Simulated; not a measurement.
# ZrCo3B2: energy against volume

The task, for ZrCo3B2: follow energy and moments against volume.

Method: DFT PBE, scalar-relativistic, plane waves, PAW.

**1. Starting point**

It takes space group P6/mmm (No. 191, hexagonal). Conventional cell: a = 4.863 Å, b = 4.863 Å, c = 3.043 Å, α = 90.00°, β = 90.00°, γ = 120.00°. Around Zr (site symmetry 6/mmm) lie 6 B at 2.81 Å and 12 Co at 2.87 Å and 2 Zr at 3.04 Å. Co (site symmetry mmm) has 4 B at 2.07 Å as nearest neighbours. B (site symmetry -6m2) has 6 Co at 2.07 Å and 3 Zr at 2.81 Å as nearest neighbours.

Structure file:

```
CELL_PARAMETERS angstrom
4.86300 0.00000 0.00000
-2.43150 4.21148 0.00000
0.00000 0.00000 3.04300
ATOMIC_POSITIONS crystal
Zr 0.00000 0.00000 0.00000
Co 0.50000 0.00000 0.50000
Co 0.50000 0.50000 0.50000
Co 0.00000 0.50000 0.50000
B 0.33333 0.66667 0.00000
B 0.66667 0.33333 0.00000
```

The structure comes from the Crystallography Open Database; it is used as listed.

**2. The base run, which the others are set against**

input.yaml

```yaml
crystal:
  lattice:
    - [4.8629993338, 0.0, 0.0]
    - [-2.4314996669, 4.2114809616, 0.0]
    - [0.0, 0.0, 3.043]
  atoms:
    - { symbol: Zr, position: [0.0, 0.0, 0.0] }
    - { symbol: Co, position: [0.5, 0.0, 0.5] }
    - { symbol: Co, position: [0.5, 0.5, 0.5] }
    - { symbol: Co, position: [0.0, 0.5, 0.5] }
    - { symbol: B, position: [0.3333333333, 0.6666666667, 0.0] }
    - { symbol: B, position: [0.6666666667, 0.3333333333, 0.0] }
basis:
  ecutwfc: 420
kpoints:
  mp_grid: { grid: [12, 12, 12] }
hamiltonian:
  xc: pbe
scf:
  occupations: { method: gaussian, width: 0.1 }
output:
  forces: true
  stress: true
  eigenvalues: true
  populations: true
  write_density: true
  write_potential: true
  elf: true
  volumetric_format: npy
```

It was run beforehand and gave: -3312.9269 eV/atom at zero smearing, pressure -0.98 GPa, largest force 0.000 eV/Å, no gap on the mesh, in 7 SCF cycles and 30 s.

**3. V/V0 = 1.06, start: large parallel starting moments**

input.yaml

```yaml
crystal:
  lattice:
    - [4.9583764761, 0.0, 0.0]
    - [-2.4791882381, 4.2940799899, 0.0]
    - [0.0, 0.0, 3.1026818186]
  atoms:
    - { symbol: Zr, position: [0.0, 0.0, 0.0] }
    - { symbol: Co, position: [0.5, 0.0, 0.5], spin: 4.5 }
    - { symbol: Co, position: [0.5, 0.5, 0.5], spin: 4.5 }
    - { symbol: Co, position: [0.0, 0.5, 0.5], spin: 4.5 }
    - { symbol: B, position: [0.3333333333, 0.6666666667, 0.0] }
    - { symbol: B, position: [0.6666666667, 0.3333333333, 0.0] }
basis:
  ecutwfc: 420
kpoints:
  mp_grid: { grid: [12, 12, 12] }
hamiltonian:
  xc: pbe
scf:
  occupations: { method: gaussian, width: 0.1 }
  lower_state_search: "off"
output:
  forces: true
  stress: true
  eigenvalues: true
  populations: true
magnetization:
  spin_polarized: true
```

Started as:

```sh
$ dft run input.yaml --threads 1 --pin off --max-ram 2560MiB --backend cpu --events-out ev --progress --plain --runs-dir out
```

**4. V/V0 = 1.12, start: large parallel starting moments**

Changes to input.yaml since step 3:

```diff
@@ -2,5 +2,5 @@
   lattice:
-    - [4.9583764761, 0.0, 0.0]
-    - [-2.4791882381, 4.2940799899, 0.0]
-    - [0.0, 0.0, 3.1026818186]
+    - [5.0502190716, 0.0, 0.0]
+    - [-2.5251095358, 4.3736180107, 0.0]
+    - [0.0, 0.0, 3.1601519104]
   atoms:
@@ -26,2 +26,6 @@
   populations: true
+  write_density: true
+  write_potential: true
+  elf: true
+  volumetric_format: npy
 magnetization:
```

**5. V/V0 = 1.2, start: large parallel starting moments**

Changes to input.yaml since step 4:

```diff
@@ -2,5 +2,5 @@
   lattice:
-    - [5.0502190716, 0.0, 0.0]
-    - [-2.5251095358, 4.3736180107, 0.0]
-    - [0.0, 0.0, 3.1601519104]
+    - [5.167707914, 0.0, 0.0]
+    - [-2.583853957, 4.4753663328, 0.0]
+    - [0.0, 0.0, 3.233670026]
   atoms:
@@ -26,6 +26,2 @@
   populations: true
-  write_density: true
-  write_potential: true
-  elf: true
-  volumetric_format: npy
 magnetization:
```

**6. V/V0 = 1.3, start: large parallel starting moments**

Changes to input.yaml since step 5:

```diff
@@ -2,5 +2,5 @@
   lattice:
-    - [5.167707914, 0.0, 0.0]
-    - [-2.583853957, 4.4753663328, 0.0]
-    - [0.0, 0.0, 3.233670026]
+    - [5.3074428632, 0.0, 0.0]
+    - [-2.6537214316, 4.5963803487, 0.0]
+    - [0.0, 0.0, 3.3211085432]
   atoms:
```

(Steps that only read results are left out.)

What results come out of these runs, taken together? Wanted: lowest point, start “large parallel starting moments”.

**Answer**, as computed:

| quantity | value |
| --- | --- |
| lowest point, start “large parallel starting moments” | V/V0 = 1.06 |

What this shows: For the start “large parallel starting moments” the lowest point lies at V/V0 = 1.06, the smallest volume tried; all points are expanded cells, and the minimum lies below them. From this start no run keeps a moment; that shows where this start leads, and other orders were not tried at these volumes.

Timing: 5 of the runs behind this (PBE single point; inputs of 6 atoms) took 30 s to 3.2 min of wall time each (median 2.4 min), on one thread of Arm Neoverse V1. The hosts were shared with other jobs. The program was a development build.
